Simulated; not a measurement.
# Stress against strain in Os

```yaml
crystal:
  lattice:
    - [2.73410, 0.00000, 0.00000]
    - [-1.36705, 2.36780, 0.00000]
    - [0.00000, 0.00000, 4.31970]
  atoms:
    - { symbol: Os, position: [0.33333, 0.66667, 0.25000] }
    - { symbol: Os, position: [0.66667, 0.33333, 0.75000] }
```

Atom numbers follow the list: Os1, Os2.

The cell comes from COD entry 9017843, which wasn't checked; take it as a given geometry.

Spin–orbit coupling is left out, though it moves levels of the heavy atoms by tenths of an eV or more.

The calculation used DFT, PBE, all-electron LAPW, scalar-relativistic.

Settings: a Γ-centred 15×15×9 k mesh, Fermi–Dirac smearing of 0.05 eV, basis error target 0.5 meV/atom, no spin polarisation.

The strain is applied along the Cartesian axes of the cell as listed (the other components stay zero). Fractional coordinates are held (clamped ions).

σ is the change of stress from the unstrained cell, whose pressure is 8.64 GPa (positive in compression); in σ tension is positive, so slopes are stress–strain coefficients at that pressure. In a metal the k mesh adds noise.

Only quantities that a quadratic follows smoothly over the whole series are listed; rougher ones are left out.

```
    εzz  σzz (GPa)  σxx (GPa)
-0.0300     -29.76      -8.38
-0.0200     -19.27      -5.26
-0.0100      -9.34      -2.48
 0.0000       0.00       0.00
 0.0100       8.63       2.28
 0.0300      23.91       6.31
```

Task: Fit the series and read off the stiffness at zero strain.

Result: Least-squares fits y = p0 + p1 x + p2 x² to the rows give σzz (GPa): p1 = 895, p2 = -3200; σxx (GPa): p1 = 244, p2 = -1200. So C33 = 895 GPa and C13 = 244 GPa, for these axes.

Task: One run, at εzz = 0.0200, is withheld. Predict its row.

Result: The fits give 16.59, 4.43; the run gave 16.55, 4.39.

Run times: 7 timed runs behind this (inputs of 2 atoms) took 34 to 72 s of wall time each (median 38 s), on one thread of Intel Xeon 6975P-C (Granite Rapids), where recorded. Some hosts were shared with other jobs. The program was a development build.
